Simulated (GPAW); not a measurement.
# TiRu (Pm-3m) in GPAW: a series of runs

Aim: see how the results for TiRu move with the level of theory and the settings. Levels: LDA, PBEsol. Tasks: equation of state.

All numbers are computed with GPAW 26.7.0; they aren't measurements. Logs are shortened: lines on timing, memory, paths and dates and some standing lists are left out, and cuts for length are marked. The log counts tension as positive stress, the text compression.

### 1 Starting point

Symmetry: Pm-3m, No. 221, cubic system. The conventional cell has a = 3.067 Å, b = 3.067 Å, c = 3.067 Å, α = 90.00°, β = 90.00°, γ = 90.00°. Around Ru (site symmetry m-3m) lie 8 Ti at 2.66 Å. Ti (site symmetry m-3m) is surrounded by 8 Ru at 2.66 Å.

### 2 Equation of state, LDA

run.py

```python
from ase import Atoms
from ase.eos import EquationOfState
from ase.io import Trajectory
from ase.units import GPa
from gpaw import GPAW, PW

atoms = Atoms(['Ru', 'Ti'],
              cell=[[3.067, 0.0, 0.0],
                    [0.0, 3.067, 0.0],
                    [0.0, 0.0, 3.067]],
              scaled_positions=[[0.0, 0.0, 0.0],
                                [0.5, 0.5, 0.5]],
              pbc=True)

traj = Trajectory('eos.traj', 'w')
volumes, energies = [], []
for x in [0.94, 0.96, 0.98, 1.0, 1.02, 1.04, 1.06]:
    a = atoms.copy()
    a.set_cell(atoms.cell * x**(1 / 3), scale_atoms=True)
    calc = GPAW(mode=PW(600),
                xc='LDA',
                kpts={'size': (9, 9, 9), 'gamma': True},
                occupations={'name': 'fermi-dirac', 'width': 0.05},
                nbands=27,
                convergence={'density': 1e-05, 'energy': 1e-05},
                maxiter=150,
                txt=f'eos-{x:.2f}.txt')
    a.calc = calc
    energies.append(a.get_potential_energy(force_consistent=True))
    volumes.append(a.get_volume())
    p = -a.get_stress()[:3].mean() / GPa
    calc.write(f'eos-{x:.2f}.gpw')
    traj.write(a)
    print(f'{x:.2f} {volumes[-1]:10.4f} A^3 {energies[-1]:14.6f} eV {p:9.3f} GPa', flush=True)

v0, e0, B = EquationOfState(volumes, energies, eos='birchmurnaghan').fit()
print(f'V0 = {v0:.4f} A^3, E0 = {e0:.6f} eV, B0 = {B / GPa:.2f} GPa')
```

Potentials or basis: the program's PAW data sets (release 1.2.1) made for this functional, pw.

On the command line:

```bash
$ OMP_NUM_THREADS=1 python run.py
```

The log of the run:

```text
__  _  _
 | _ |_)|_||  |
 |__||  | ||/\| - 26.7.0

Input parameters:
  mode=PW(ecut=600.0),
  convergence={'density': 1e-05, 'energy': 1e-05},
  kpts=MonkhorstPack(size=(9, 9, 9), gamma=True),
  maxiter=150,
  nbands=27,
  occupations=Occupations(name='fermi-dirac', width=0.05),
  xc=XC(name='LDA')

Diagonalizing LCAO Hamiltonian
Converting LCAO to pw mode
   .------.
  /|      |
 * |      |
 | |  Ti  |
 | .------.
 |/      /
 Ru-----*

Atoms  # Å, Bohr magnetons
|   | symbol |        x |        y |        z |    initial magnetic moments |
|---|--------|----------|----------|----------|-----------------------------|
| 0 |     Ru | 0.000000 | 0.000000 | 0.000000 | ( 0.0000,  0.0000,  0.0000) |
| 1 |     Ti | 1.502195 | 1.502195 | 1.502195 | ( 0.0000,  0.0000,  0.0000) |

Unit cell  # Å
| periodic |        x |        y |        z |  lengths |    angles |
|----------|----------|----------|----------|----------|-----------|
|      yes | 3.004391 | 0.000000 | 0.000000 | 3.004391 | 90.000000 |
|      yes | 0.000000 | 3.004391 | 0.000000 | 3.004391 | 90.000000 |
|      yes | 0.000000 | 0.000000 | 3.004391 | 3.004391 | 90.000000 |

Number of symmetries: 48
Symmetry operations  # r_c * U_cc + t_c -> r_c
|    | kind |            matrix            |
|----|------|------------------------------|
|  0 |  E   |  1, 0, 0,  0, 1, 0,  0, 0, 1 |
|  1 |  σ   |  1, 0, 0,  0, 1, 0,  0, 0,-1 |
|  2 |  σ   |  1, 0, 0,  0, 0, 1,  0, 1, 0 |
|  3 |  C4  |  1, 0, 0,  0, 0, 1,  0,-1, 0 |
|  4 |  C4  |  1, 0, 0,  0, 0,-1,  0, 1, 0 |
|  5 |  σ   |  1, 0, 0,  0, 0,-1,  0,-1, 0 |
|  6 |  σ   |  1, 0, 0,  0,-1, 0,  0, 0, 1 |
|  7 |  C2  |  1, 0, 0,  0,-1, 0,  0, 0,-1 |
|  8 |  σ   |  0, 1, 0,  1, 0, 0,  0, 0, 1 |
|  9 |  C2  |  0, 1, 0,  1, 0, 0,  0, 0,-1 |
| 10 |  C3  |  0, 1, 0,  0, 0, 1,  1, 0, 0 |
| 11 |  S6  |  0, 1, 0,  0, 0, 1, -1, 0, 0 |
| 12 |  S6  |  0, 1, 0,  0, 0,-1,  1, 0, 0 |
| 13 |  C3  |  0, 1, 0,  0, 0,-1, -1, 0, 0 |
| 14 |  C4  |  0, 1, 0, -1, 0, 0,  0, 0, 1 |
| 15 |  S4  |  0, 1, 0, -1, 0, 0,  0, 0,-1 |
| 16 |  C3  |  0, 0, 1,  1, 0, 0,  0, 1, 0 |
| 17 |  S6  |  0, 0, 1,  1, 0, 0,  0,-1, 0 |
| 18 |  σ   |  0, 0, 1,  0, 1, 0,  1, 0, 0 |
| 19 |  C4  |  0, 0, 1,  0, 1, 0, -1, 0, 0 |
| 20 |  C2  |  0, 0, 1,  0,-1, 0,  1, 0, 0 |
| 21 |  S4  |  0, 0, 1,  0,-1, 0, -1, 0, 0 |
| 22 |  S6  |  0, 0, 1, -1, 0, 0,  0, 1, 0 |
| 23 |  C3  |  0, 0, 1, -1, 0, 0,  0,-1, 0 |
| 24 |  S6  |  0, 0,-1,  1, 0, 0,  0, 1, 0 |
| 25 |  C3  |  0, 0,-1,  1, 0, 0,  0,-1, 0 |
| 26 |  C4  |  0, 0,-1,  0, 1, 0,  1, 0, 0 |
| 27 |  σ   |  0, 0,-1,  0, 1, 0, -1, 0, 0 |
| 28 |  S4  |  0, 0,-1,  0,-1, 0,  1, 0, 0 |
| 29 |  C2  |  0, 0,-1,  0,-1, 0, -1, 0, 0 |
| 30 |  C3  |  0, 0,-1, -1, 0, 0,  0, 1, 0 |
| 31 |  S6  |  0, 0,-1, -1, 0, 0,  0,-1, 0 |
| 32 |  C4  |  0,-1, 0,  1, 0, 0,  0, 0, 1 |
| 33 |  S4  |  0,-1, 0,  1, 0, 0,  0, 0,-1 |
| 34 |  S6  |  0,-1, 0,  0, 0, 1,  1, 0, 0 |
| 35 |  C3  |  0,-1, 0,  0, 0, 1, -1, 0, 0 |
| 36 |  C3  |  0,-1, 0,  0, 0,-1,  1, 0, 0 |
| 37 |  S6  |  0,-1, 0,  0, 0,-1, -1, 0, 0 |
| 38 |  σ   |  0,-1, 0, -1, 0, 0,  0, 0, 1 |
| 39 |  C2  |  0,-1, 0, -1, 0, 0,  0, 0,-1 |
| 40 |  σ   | -1, 0, 0,  0, 1, 0,  0, 0, 1 |
| 41 |  C2  | -1, 0, 0,  0, 1, 0,  0, 0,-1 |
| 42 |  C2  | -1, 0, 0,  0, 0, 1,  0, 1, 0 |
| 43 |  S4  | -1, 0, 0,  0, 0, 1,  0,-1, 0 |
| 44 |  S4  | -1, 0, 0,  0, 0,-1,  0, 1, 0 |
| 45 |  C2  | -1, 0, 0,  0, 0,-1,  0,-1, 0 |
| 46 |  C2  | -1, 0, 0,  0,-1, 0,  0, 0, 1 |
| 47 |  i   | -1, 0, 0,  0,-1, 0,  0, 0,-1 |

BZ-sampling:
  Number of BZ points: 729
  Number of IBZ points: 35

  Monkhorst-Pack size: [9, 9, 9]
  Monkhorst-Pack shift: [0, 0, 0]

K-points  # in reciprocal-cell coordinates
|     |                                coordinates |     weight |
|-----|--------------------------------------------|------------|
|   0 | (  0.00000000,   0.00000000,   0.00000000) | 0.00137174 |
|   1 | (  0.11111111,   0.00000000,   0.00000000) | 0.00823045 |
|   2 | (  0.11111111,   0.11111111,   0.00000000) | 0.01646091 |
|   3 | (  0.11111111,   0.11111111,   0.11111111) | 0.01097394 |
|   4 | (  0.22222222,   0.00000000,   0.00000000) | 0.00823045 |
|   5 | (  0.22222222,   0.11111111,   0.00000000) | 0.03292181 |
|   6 | (  0.22222222,   0.11111111,   0.11111111) | 0.03292181 |
|   7 | (  0.22222222,   0.22222222,   0.00000000) | 0.01646091 |
|   8 | (  0.22222222,   0.22222222,   0.11111111) | 0.03292181 |
|   9 | (  0.22222222,   0.22222222,   0.22222222) | 0.01097394 |
| ... |                                            |            |
|  34 | (  0.44444444,   0.44444444,   0.44444444) | 0.01097394 |

Plane wave coefficients: 931
Cutoff: 600.0 eV

Spin-components: 1 (collinear spins)
Bands:           27
Projectors:      12
Spin-degeneracy: 2
Datatype:        complex128

Parallelization:
  kpt:    1
  domain: 1
  band:   1

Density:
  Valence electrons: 28.0
  Components: 1
  Grid points: [18 18 18]
  Charge: 0.0  # |e|

Potential:
  Grid points: [18 18 18]

species:
  Ru:
    name:    Ruthenium
    Z:       44.0
    valence: 16
    core:    28
    charge:  0.0  # [|e|]
    compensation charges:
      type: gauss
      rc: 0.39  # [Å]
      lmax: 2
    cutoffs:
      filter: 2.16  # [Å]
      core: 1.30  # [Å]
    projectors
    | kind |    occ | energy [eV] | rcut [Å] |
    |------|--------|-------------|----------|
    |   4s |  2.000 |     -76.385 |    1.281 |
    |   5s |  1.000 |      -4.507 |    1.281 |
    |   4p |  6.000 |     -46.536 |    1.286 |
    |   5p |  0.000 |      -1.033 |    1.286 |
    |   4d |  7.000 |      -5.402 |    1.254 |
    |    d |        |      21.810 |    1.254 |

    Using partial waves for Ru as LCAO basis

  Ti:
    name:    Titanium
    Z:       22.0
    valence: 12
    core:    10
    charge:  0.0  # [|e|]
    compensation charges:
      type: gauss
      rc: 0.38  # [Å]
      lmax: 2
    cutoffs:
      filter: 2.23  # [Å]
      core: 1.02  # [Å]
    projectors
    | kind |    occ | energy [eV] | rcut [Å] |
    |------|--------|-------------|----------|
    |   3s |  2.000 |     -62.257 |    1.270 |
    |   4s |  2.000 |      -4.593 |    1.270 |
    |   3p |  6.000 |     -38.791 |    1.058 |
    |   4p |  0.000 |      -1.536 |    1.058 |
    |   3d |  2.000 |      -4.463 |    1.058 |
    |    d |        |      22.748 |    1.058 |

    Using partial waves for Ti as LCAO basis

Reference energy: -146297.364015  # eV

eigensolver:
  PPCG
  Converge bands: occupied
  niter=2

density mixing:
  MSR1-Mixer
  Pratt-step length: 0.05
  Maximum mixing coefficient: 0.75
  Old densities: 10
  SVD Regularization: 0.005
  Good broyden scale: 1.0
  Trust region scale: 1.0
  Backstep threshold: 4.0
  History deletion threshold: 6.0
  Fourier metric: weight=20.0, sigma=0.015

occupation numbers:
  Fermi-Dirac:
    width: 0.0500  # eV

poisson solver:
  ecut: 4800.0  # eV

xc functional:
  name: None

convergence criteria:
- Maximum integral of absolute [dens]ity change: 1e-05 electrons / valence electron
- Maximum [total energy] change in last 3 cyles: 1e-05 eV / valence electron
- Maximum integral of absolute [eigenst]ate change: 4e-08 eV^2 / valence electron
maximum number of iterations: 150

SCF iterations
|iter     | |      energy | eigst |  dens |
|---------|-|-------------|-------|-------|
|iter:   1| |  -21.601853 | +0.14 |       |
|iter:   2| |  -21.008845 | -2.42 | -1.05 |
|iter:   3| |  -20.141426 | -1.95 | -1.14 |
|iter:   4| |  -19.938057 | -2.22 | -1.47 |
|iter:   5| |  -19.934749 | -4.16 | -2.08 |
|iter:   6| |  -19.933238 | -3.83 | -2.29 |
|iter:   7| |  -19.933273 | -6.29 | -3.74 |
|iter:   8| |  -19.933270c| -6.78 | -3.76 |
|iter:   9| |  -19.933271c| -8.52c| -4.68 |
|iter:  10| |  -19.933271c| -8.55c| -5.13c|

Converged in 10 steps
Energy contributions relative to reference atoms: (reference = -146297.364015)

Energy contributions:
  Kinetic:          10.714632
  Coulomb:         -12.912951
  Zero:             -0.170840
  External:          0.000000
  Xc:              -17.561887
  Entropy:          -0.004450
  Spinorbit:         0.000000
  ----------------------------
  Free energy:     -19.935496
  Extrapolated:    -19.933271

dipole moment: (-10.531929, -10.531929, -10.531929)  # |e|*Ang

Fermi level: 12.218
Eigenvalues  # (at kpt = [0.000, 0.000, 0.000])
| band index |      eig [eV] | occ [0-2] |
|------------|---------------|-----------|
|          0 |       -60.285 |     2.000 |
|        ... |               |           |
|          6 |       -20.586 |     2.000 |
|          7 |       -20.586 |     2.000 |
|          8 |         4.902 |     2.000 |
|          9 |         6.907 |     2.000 |
|         10 |         6.907 |     2.000 |
|         11 |        10.688 |     2.000 |
[... 8 lines left out ...]
|         20 |        22.178 |     0.000 |
|         21 |        22.178 |     0.000 |
|        ... |               |           |
|         26 |        31.044 |     0.000 |

No gap
No difference between direct/indirect transitions

Stress tensor  # eV/Ang^3
|         x |         y |         z |
|-----------|-----------|-----------|
| -0.027745 | -0.000000 |  0.000000 |
| -0.000000 | -0.027745 |  0.000000 |
|  0.000000 |  0.000000 | -0.027745 |

# Writing to eos-0.94.gpw (mode='')
```

It took 2.4 min on 1 thread of Arm Neoverse V1, shared host; peak memory 0.18 GiB.

Results:

```yaml
Equilibrium_volume: 13.83 Å³/atom
Bulk_modulus: 249 GPa
Pressure_derivative_of_the_bulk_modulus: 4.4
```

Energy against volume, from the lowest point:
| volume (Å³/atom) | energy (meV/atom) |
| --- | --- |
| 13.559 | 4.38 |
| 13.848 | 0.00 |
| 14.136 | 4.90 |
| 14.425 | 18.15 |
| 14.713 | 38.77 |
| 15.002 | 66.12 |
| 15.290 | 99.30 |

### 3 Equation of state, PBEsol

Changes to run.py since step 2:

```diff
@@ -4,3 +4,5 @@
 from ase.units import GPa
-from gpaw import GPAW, PW
+from gpaw import GPAW, PW, setup_paths
+
+setup_paths.insert(0, '.')
 
@@ -20,3 +22,3 @@
     calc = GPAW(mode=PW(600),
-                xc='LDA',
+                xc='PBEsol',
                 kpts={'size': (9, 9, 9), 'gamma': True},
```

Potentials or basis: PAW data sets generated in the run's folder for this functional, pw.

On the command line:

```bash
$ gpaw-setup -f PBEsol Ru Ti
$ OMP_NUM_THREADS=1 python run.py
```

It took 2.5 min on 1 thread of Arm Neoverse V1, shared host; peak memory 0.18 GiB.

It converged, with:

* Equilibrium volume: 14.18 Å³/atom
* Bulk modulus: 234 GPa
* Pressure derivative of the bulk modulus: 4.5

Energy against volume, from the lowest point:
| volume (Å³/atom) | energy (meV/atom) |
| --- | --- |
| 13.559 | 21.64 |
| 13.848 | 5.96 |
| 14.136 | 0.00 |
| 14.425 | 2.81 |
| 14.713 | 13.37 |
| 15.002 | 31.02 |
| 15.290 | 54.84 |
